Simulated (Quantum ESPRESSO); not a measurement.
CsI:

```
Cs I
1.0
     0.14712    3.77669    3.74740
     4.08475    0.04893    3.84559
     4.17844    3.96857   -0.04476
Cs I
1 1
Direct
  0.96344 0.02823 0.99741
  0.53656 0.47177 0.50259
```

The cell comes from a database or a generator and needn't be the stable form of this composition.

* Program: Quantum ESPRESSO 7.5
* Task: relaxation of the atoms
* Functional: PBE
* Dispersion: D3M(BJ)
* Potentials or basis: PseudoDojo 0.4.1 SR LDA standard
* Cutoff: 952 eV
* Density cutoff: 3810 eV
* k mesh: 4 × 4 × 4
* Occupations: cold, width 0.1 eV
* Spin: no spin polarisation

At the start: volume 59.56 Å³/atom.

**Question.** Where does the relaxation end?

**Answer.** Over 16 steps the energy falls by 13.5 meV/atom; space group P1 (No. 1, to 0.05 Å).

Step by step:
```csv
step,energy change (eV),largest force (eV/Å)
1,0.0000,0.2037
2,-0.0017,0.1949
3,-0.0034,0.1856
4,-0.0059,0.1723
5,-0.0093,0.1536
6,-0.0137,0.1282
7,-0.0188,0.0952
8,-0.0240,0.0543
9,-0.0266,0.0160
10,-0.0266,0.0142
11,-0.0267,0.0140
12,-0.0267,0.0138
13,-0.0267,0.0134
14,-0.0268,0.0128
15,-0.0268,0.0119
16,-0.0269,0.0108
```

Final structure:
```
Cs I
1.0
     0.14712    3.77669    3.74740
     4.08475    0.04893    3.84559
     4.17844    3.96857   -0.04476
Cs I
1 1
Direct
  0.99036 0.00965 0.01040
  0.50964 0.49035 0.48960
```

Caveat: the potentials were made for another functional, which shifts forces and pressure; this smearing can shift energies of a crystal with a gap.

Timing: the Quantum ESPRESSO run behind this (2 atoms in its input) took 10 min of wall time on one thread of AMD EPYC 7R43 (Zen 3). Launch command: `OMP_NUM_THREADS=1 pw.x -in pw.in > pw.out`. The host was shared, so the time is rough.
